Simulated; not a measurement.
**TiNbB₂: what symmetry allows forces and stress to be**

```
Ti Nb B
1.0
     3.06719    0.00000    0.00000
     0.00000    1.51871    4.59054
     0.00000   -1.65196    4.64124
Ti Nb B
1 1 2
Direct
  0.00000 0.11225 0.14199
  0.50000 0.86920 0.83724
  0.50000 0.57023 0.56486
  0.00000 0.44832 0.45591
```

Method: DFT PBEsol, scalar-relativistic, plane waves, PAW.

Plane waves to 420 eV, a k mesh through Γ of 14×14×14 on the computed 4-atom cell and Gaussian smearing (0.10 eV); no spin polarisation.

This distorted cell has space group Pm, with 2 operations.

Without a calculation: in which directions can each atom feel a force?

A force must be left unchanged by every operation that keeps its atom in place, so it lies in the space that those operations leave fixed. Atoms that the group maps onto each other feel forces of one size.
| atom | site symmetry | operations at the site | equivalent to atom | allowed force (Cartesian) |
| --- | --- | --- | --- | --- |
| Ti1 | m | 2 | 1 | in the plane normal to (1.00, 0.00, 0.00) |
| Nb2 | m | 2 | 2 | in the plane normal to (1.00, 0.00, 0.00) |
| B3 | m | 2 | 3 | in the plane normal to (1.00, 0.00, 0.00) |
| B4 | m | 2 | 4 | in the plane normal to (1.00, 0.00, 0.00) |

That leaves 8 independent force components of 12, tied by 2 conditions that the forces sum to zero, so 6 remain. A relaxation in this cell that keeps the symmetry moves the atoms in these directions alone.

And the stress tensor?

It must be invariant under the point group, which leaves 4 independent components: xz, xy vanish.

Do the computed values obey this?

Yes. Forces (eV/Å):
```
Ti1  0.000  1.339  1.949
Nb2  0.000 -1.036 -0.194
B3   0.000 -0.413 -1.542
B4   0.000  0.110 -0.213
```

Stress (GPa, compression positive, xx yy zz yz xz xy): 0.15 9.00 -20.74 9.21 0.00 0.00. The program imposes the same operations on density, forces and stress, so this confirms the analysis and is no independent test of the calculation.

Timing: the PBEsol single point behind this (4 atoms in its input) took 40 s on one thread (processor not recorded). Command: `dft run input.yaml --threads 1 --pin off --max-ram 1331MiB --backend cpu --events-out ev --progress --plain --runs-dir out`. The program was a development build.
